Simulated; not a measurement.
ZrO2:

```
Zr O
1.0
     0.00000    2.54507    2.54507
     2.54507    0.00000    2.54507
     2.54507    2.54507    0.00000
Zr O
1 2
Direct
  0.00000 0.00000 0.00000
  0.75000 0.75000 0.75000
  0.25000 0.25000 0.25000
```

Measurements of this composition are mostly on another form, of space group No. 14.

| Item | Value |
| --- | --- |
| Program | unnamed code |
| Task | relaxation of cell and atoms |
| Functional | HSEsol |
| Potentials or basis | built-in PAW |
| Cutoff | 420 eV (not typed: the program's choice for these potentials) |
| k mesh | 5 × 5 × 5 |
| Occupations | fermi-dirac, width 0.05 eV |
| Spin | no spin polarisation |

At the start: volume 10.99 Å³/atom.

Where does the relaxation end?

It ends after 7 steps and the volume is 10.65 Å³/atom (-3.1 %); space group Fm-3m (No. 225, to 0.05 Å).

The path:
```
step  energy change (eV)  largest force (eV/Å)  volume (Å³)
   1              0.0000                0.0000        32.97
   2             -0.0285                0.0000        31.73
   3             -0.0293                0.0000        31.99
   4             -0.0293                0.0000        31.98
   5             -0.0271                0.0000        31.98
   6             -0.0272                0.0000        31.95
   7             -0.0270                0.0000        31.95
```

Final structure:
```xyz
3
Lattice="0.0000 2.5186 2.5186 2.5186 0.0000 2.5186 2.5186 2.5186 0.0000" Properties=species:S:1:pos:R:3 pbc="T T T"
Zr    0.0000    0.0000    0.0000
O     3.7780    3.7780    3.7780
O     1.2593    1.2593    1.2593
```

Caveat: the k mesh is coarse (spacing up to 0.43 Å⁻¹), so the values aren't converged, least of all with exact exchange; the plane-wave basis is chosen anew once the cell has moved, so the energies of steps on either side of that aren't comparable; the pressure holds a Pulay correction of +0.5 GPa for the finite cutoff; the PAW data sets come from PBE, with cores solved anew for the run's functional, which leaves a small shift of forces and pressure.

The HSEsol cell relaxation behind this (3 atoms in its input) took 47 s of wall time on 2 threads of Arm Neoverse V2, with a peak memory of 0.76 GiB. The command was `dft run input.yaml --threads 2 --pin off --max-ram 5632MiB --backend cpu --events-out ev --progress --plain --runs-dir out`. The host was shared with other jobs. The program was a development build.
